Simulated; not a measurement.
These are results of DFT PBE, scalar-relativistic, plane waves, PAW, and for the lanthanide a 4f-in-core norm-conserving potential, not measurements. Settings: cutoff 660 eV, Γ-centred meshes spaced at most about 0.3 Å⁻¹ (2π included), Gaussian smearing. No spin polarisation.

Temperature and zero-point effects are left out.

Two forms of PrBr₃ were relaxed alike.

A.

Space group P6_3/m (No. 176). a = 8.124 Å, b = 8.124 Å, c = 4.424 Å, α = 90.00°, β = 90.00°, γ = 120.00°
```json
{"atom": "Pr", "site": "2d", "symmetry": "-6..", "x": "0.6667", "y": "0.3333", "z": "0.2500"}
{"atom": "Br", "site": "6h", "symmetry": "m..", "x": "0.3012", "y": "0.3893", "z": "0.2500"}
```

B.

Space group Cc (No. 9). a = 14.617 Å, b = 5.929 Å, c = 7.582 Å, α = 90.00°, β = 100.35°, γ = 90.00°
```csv
atom,site,symmetry,x,y,z
Pr,4a,1,0.1882,0.3605,0.5112
Br,4a,1,0.1882,0.1147,0.1554
Br,4a,1,0.3277,0.5915,0.3401
Br,4a,1,0.0488,0.5915,0.2436
```

Question: Which form is favoured at zero pressure, and by what margin per atom?

Answer: A is lower, by 47 meV/atom. A has space group P6_3/m (No. 176), 31.6 Å³/atom and a gap of 3.40 eV on its mesh; B has space group Cc (No. 9), 40.4 Å³/atom and a gap of 3.12 eV. Counting Br atoms around Pr (those within 1.25 times the shortest such distance or 1.15 times the sum of covalent radii, 1.27 where that leaves under three), A has Pr 9 and B has Pr 7. In A, around Pr lie 9 Br at 3.07–3.22 Å; Br has 3 Pr at 3.07–3.22 Å and 8 Br at 3.57–3.70 Å. In B, Pr is surrounded by 6 Br at 2.94–3.07 Å and 1 Br at 3.30 Å; Br on its first site is surrounded by 2 Pr at 3.02–3.07 Å and 1 Pr at 3.30 Å; Br on its second site has 2 Pr at 2.94 Å; 1 more site not described. Origin: A, reached from a cell as deposited in COD, among other starts; B, invented, then shaken at random and relaxed again.

Weakly bound directions are ill-defined at this level, which has no dispersion term (Cc), and this can change margins and order among such cells. Kohn–Sham gaps at this level usually fall short of measured ones. Cells relaxed within their symmetry can be saddle points.

The lanthanide is trivalent by construction, without f bands, f moments or other valences.
